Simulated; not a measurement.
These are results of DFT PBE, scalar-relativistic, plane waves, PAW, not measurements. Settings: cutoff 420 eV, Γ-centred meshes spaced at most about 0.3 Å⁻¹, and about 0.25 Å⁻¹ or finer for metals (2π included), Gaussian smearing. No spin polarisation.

Each guess is relaxed in cell and atoms at zero pressure, on a coarse mesh first where it starts far from rest and then on a converged one. The steps can't lower the symmetry of the start, but it can rise. Energies are static (0 K, no zero-point motion).

Two unrelaxed guesses for GaGeTe:

A.

```xyz
3
Lattice="2.0450 -3.0987 0.0000 2.0450 3.0987 0.0000 0.0000 0.0000 5.5648" Properties=species:S:1:pos:R:3 pbc="T T T"
Ga    0.0000    0.0000    0.0000
Ge    2.0450    0.0000    0.0000
Te    2.0450    0.0000    2.7824
```

B.

```xyz
3
Lattice="4.4604 0.0000 0.0000 0.0000 4.4604 0.0000 0.0000 0.0000 3.8602" Properties=species:S:1:pos:R:3 pbc="T T T"
Ga    2.2302    2.2302    1.9301
Ge    0.0000    0.0000    0.0000
Te    2.2302    2.2302    0.0000
```

Question: Which guess leads to the lower structure, and by how much?

Answer: A ends lower, by 218 meV/atom. A: Cmmm at 23.5 Å³/atom → P4/mmm at 26.7 Å³/atom; B: P4/mmm at 25.6 Å³/atom → P4/mmm at 33.9 Å³/atom. Counting Ge or Te atoms around Ga (for each partner element, those within 1.25 times its shortest distance or 1.15 times the sum of covalent radii, where it is the nearest in units of that sum or under 1.3), the end of A has Ga 4 and the end of B has Ga 2. End of A. Conventional cell: a = 3.763 Å, c = 5.654 Å. Around Ga lie 4 Ge at 2.66 Å; Ge has 4 Ga at 2.66 Å and 2 Te at 2.83 Å; Te is surrounded by 2 Ge at 2.83 Å. End of B. Conventional cell: a = 4.133 Å, c = 5.959 Å. Around Ga lie 2 Te at 2.98 Å; Ge is surrounded by 4 Te at 2.92 Å; around Te lie 4 Ge at 2.92 Å and 2 Ga at 2.98 Å.

Ends held by symmetry can be saddle points. Neither end is the lowest form computed: that has space group R-3m (No. 166), is reached from a Materials Project cell and lies 0.45 eV/atom below the better end. Even the lowest of the cells shown lies +0.20 eV/atom against the elements. These runs have no spin–orbit coupling, which can matter for Te. In P4/mmm at 26.7 Å³/atom, P4/mmm at 33.9 Å³/atom an odd number of electrons in the primitive cell allows no gap without spin; a larger cell or a magnetic state could open one. Some types were kept out of the candidates beforehand, so the set may lack a known form.
